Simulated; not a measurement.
Sb: changes ranked by their effect on the pressure

```xyz
2
Lattice="3.3690 0.0000 0.0000 -1.6845 2.9176 0.0000 0.0000 0.0000 5.3300" Properties=species:S:1:pos:R:3 pbc="T T T"
Sb    0.0000    1.9451    1.3325
Sb    1.6845    0.9725    3.9975
```

Atoms are numbered in the order listed.

The cell is COD entry 1539203, as deposited and not checked against the literature; nothing was relaxed.

All numbers below come from DFT, PBE, all-electron LAPW, scalar-relativistic.

Settings: a Γ-centred 12×12×7 k mesh, Fermi–Dirac smearing of 0.03 eV, basis error target 0.5 meV/atom, no spin polarisation.

Spin–orbit coupling is off unless a change turns it on.

In this reference run the pressure is 3.1 GPa (positive in compression). Each change below is made alone, on the same k mesh, with fractional coordinates held unless an atom is moved; x, y and z are the Cartesian axes.

Question: One change shifts the pressure by -4.4 GPa. Which?
A. functional lda
B. no relativity
C. functional r2scan
D. functional pbesol
E. volume scaled by 0.975
F. volume scaled by 1.025

Answer: A. The others give: functional r2scan, -0.7 GPa; no relativity, 0.0 GPa; functional pbesol, -3.2 GPa; volume scaled by 1.025, -1.7 GPa; volume scaled by 0.975, +2.0 GPa.

Run times: 7 timed runs behind this (inputs of 2 atoms) needed 13 to 25 s of wall time each (median 19 s), on one thread (processor not recorded). The program was a development build.
